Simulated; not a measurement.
**Calculated gradients around a point defect for Ga2O3 with an O vacancy**

Defect: an O vacancy, cell charge +2, 39 atoms; a supercell of Ga2O3 (corundum type, R-3c) built from a Materials Project structure (computed, not necessarily an observed phase), with all atoms left at the host's positions.

```cif
data_Ga16O23
_symmetry_space_group_name_H-M 'C2'
_symmetry_Int_Tables_number 5
_cell_length_a 10.6634
_cell_length_b 9.9948
_cell_length_c 7.3076
_cell_angle_alpha 90.000
_cell_angle_beta 95.084
_cell_angle_gamma 90.000
loop_
_atom_site_label
_atom_site_type_symbol
_atom_site_symmetry_multiplicity
_atom_site_Wyckoff_symbol
_atom_site_fract_x
_atom_site_fract_y
_atom_site_fract_z
Ga1 Ga 4 c 0.1444 0.0000 0.6056
Ga2 Ga 4 c 0.3944 0.7500 0.1056
Ga3 Ga 4 c 0.3944 0.2500 0.1056
Ga4 Ga 4 c 0.6444 0.0000 0.6056
Ga9 Ga 4 c 0.8556 0.0000 0.8944
Ga10 Ga 4 c 0.6056 0.2500 0.3944
Ga11 Ga 4 c 0.6056 0.7500 0.3944
Ga12 Ga 4 c 0.3556 0.0000 0.8944
O17 O 4 c 0.2500 0.1516 0.5000
O19 O 2 a 0.5000 0.4016 0.0000
O20 O 4 c 0.5758 0.1742 0.1516
O21 O 4 c 0.8258 0.9242 0.6516
O22 O 4 c 0.3258 0.9242 0.6516
O23 O 4 c 0.5758 0.6742 0.1516
O28 O 2 b 0.5000 0.0984 0.5000
O29 O 4 c 0.7500 0.8484 0.0000
O31 O 2 b 0.5000 0.5984 0.5000
O32 O 4 c 0.3258 0.0758 0.1516
O33 O 4 c 0.5758 0.8258 0.6516
O34 O 4 c 0.5758 0.3258 0.6516
O35 O 4 c 0.8258 0.0758 0.1516
```

One atom of each set is listed; the run and its k-mesh use a cell of 39 atoms with edges of 7.31, 7.31, 7.31 Å.

The vacancy sits at fractional position (0.5000, 0.9016, 0.0000).

All values are calculated (DFT, PBE, plane waves and PAW, scalar-relativistic, 420 eV cutoff, Γ-centred 3×3×3 k-points, Fermi–Dirac smearing 0.01 eV, cell charge +2), not measured.

Conventions: |V_zz| ≥ |V_yy| ≥ |V_xx|, η = (V_xx − V_yy)/V_zz, C_Q = eQV_zz/h.

Moments used: Q(69Ga) = 171.0 mb; Q(17O) = -25.58 mb.

The last gradient column comes from a run on the pure host: its own cell of 10 atoms at the same lattice, PBE, 7×7×7 k-points, atoms as given. Small differences can come from the two k-meshes. Its pressure is 8 GPa.

Question: List the sites by distance from the defect with their parameters.

Answer: The run is not spin-polarised.

```tsv
site	atoms alike	distance (Å)	to the next image (Å)	V_zz (10²¹ V/m²)	η	C_Q (MHz)	V_zz (η) in the pure host
Ga12	2	1.93	5.62	11.31	0.28	46.8	2.58 (0.00)
Ga2	2	2.08	5.46	6.35	0.21	26.2	2.58 (0.00)
O23	2	2.62	5.48	-6.75	0.60	4.18	-5.25 (0.60)
O29	2	2.72	5.20	8.01	0.77	-4.95	-5.25 (0.60)
O32	2	2.84	4.82	-3.48	0.59	2.15	-5.25 (0.60)
O33	2	2.84	4.82	-6.37	0.82	3.94	-5.25 (0.60)
O20	2	3.02	5.27	5.72	0.82	-3.54	-5.25 (0.60)
O22	2	3.02	5.27	-6.92	0.67	4.28	-5.25 (0.60)
Ga11	2	3.36	4.90	2.88	0.44	11.9	2.58 (0.00)
Ga1	2	4.66	5.25	2.77	0.22	11.5	2.58 (0.00)
O34	2	5.05	5.05	-5.53	0.62	3.42	-5.25 (0.60)
```

The nearest sites are listed, then the nearest (where missing) and the farthest of each element: 11 of 21 sites, with |V_zz| up to 5.94 on the others.

Against the pure host, among the host's own atoms, the gradient tensor moves most on Ga12 at 1.93 Å, by 11.68 along its most changed direction (V_zz from 2.58 to 11.31, now along another axis); on O34, the farthest listed (5.05 Å), it moves by 0.53. On Ga12, O29 and O20 the largest value lies along another axis than in the host, so the two V_zz can't be compared directly.

The defect repeats with the cell of 39 atoms, so it feels its images. O34 lies about as near to a second image as to the first, so V_zz and η there (zeros too) aren't those beside a lone defect. A uniform background compensates the cell's charge. The cell keeps the host's lattice, and with the defect in it the PBE pressure is 9 GPa (in a charged cell this depends on the convention for the mean potential). The neighbours have not yet relaxed around the defect (largest force 2.8 eV/Å), and relaxing can change the values around it severalfold.

Of two timed runs behind this (inputs of 10 to 39 atoms), the shorter took 17 s of wall time and the longer 2.6 min, on one thread of Arm Neoverse V2 or Intel Xeon Platinum 8259CL (Skylake/Cascade Lake). Launch command: `dft run input.yaml --threads 1 --pin off --max-ram 3072MiB --backend cpu --events-out ev --progress --plain --runs-dir out`. The machines were shared, so the times are rough. The program was a development build.
